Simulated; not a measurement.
**LiGaH₈N₄ — ¹⁴N nuclear quadrupole resonance**

Cell: a Materials Project structure (computed, not necessarily an observed phase).

Space group P2_1 (No. 4); a = 6.1912, b = 7.9848, c = 6.6005 Å, β = 104.11°.

| site | Wyckoff | site symmetry | x | y | z |
| --- | --- | --- | --- | --- | --- |
| Li | 2a | 1 | 0.3530 | 0.0431 | 0.5969 |
| Ga | 2a | 1 | 0.8468 | 0.8263 | 0.6352 |
| H5 | 2a | 1 | 0.2232 | 0.8607 | 0.8673 |
| H7 | 2a | 1 | 0.2339 | 0.7350 | 0.6782 |
| H9 | 2a | 1 | 0.6205 | 0.8667 | 0.2686 |
| H11 | 2a | 1 | 0.8730 | 0.8076 | 0.2613 |
| H13 | 2a | 1 | 0.7058 | 0.9960 | 0.8879 |
| H15 | 2a | 1 | 0.7822 | 0.1218 | 0.7260 |
| H17 | 2a | 1 | 0.6185 | 0.6445 | 0.8105 |
| H19 | 2a | 1 | 0.8598 | 0.5580 | 0.8407 |
| N21 | 2a | 1 | 0.1687 | 0.8474 | 0.7086 |
| N23 | 2a | 1 | 0.7490 | 0.7899 | 0.3374 |
| N25 | 2a | 1 | 0.6987 | 0.0117 | 0.7325 |
| N27 | 2a | 1 | 0.7381 | 0.6177 | 0.7317 |

One atom of each set is listed.

The numbers come from a DFT calculation (LDA, plane waves and PAW, scalar-relativistic, 420 eV cutoff, Γ-centred 5×4×5 k-points, Fermi–Dirac smearing 0.02 eV).

¹⁴N: I = 1, Q = 20.44 mb (year-2017 value). Static lattice, zero field.

(1) Predict the zero-field ¹⁴N lines of each site.

Answers

(1) For I = 1 the lines are ν± = (3/4)|C_Q|(1 ± η/3) and ν₀ = |C_Q|η/2.

```tsv
site	atoms	V_zz (10²¹ V/m²)	C_Q (MHz)	η	line frequencies (MHz)
N21	2	-5.89	-2.91	0.61	0.882, 1.74, 2.62
N23	2	-6.49	-3.21	0.53	0.854, 1.98, 2.83
N25	2	-6.27	-3.10	0.53	0.816, 1.92, 2.73
N27	2	-6.10	-3.02	0.58	0.867, 1.83, 2.70
```

The largest force is 0.6 eV/Å, so the atoms aren't at the calculated equilibrium and relaxing them would move these values.

Timing: the run behind this (28 atoms in its input) took 1.7 min on one thread of Intel Xeon Platinum 8375C (Ice Lake). The command was `dft run input.yaml --threads 1 --pin off --max-ram 2560MiB --backend cpu --events-out ev --progress --plain --runs-dir out`. The host was shared, and the program was a development build.
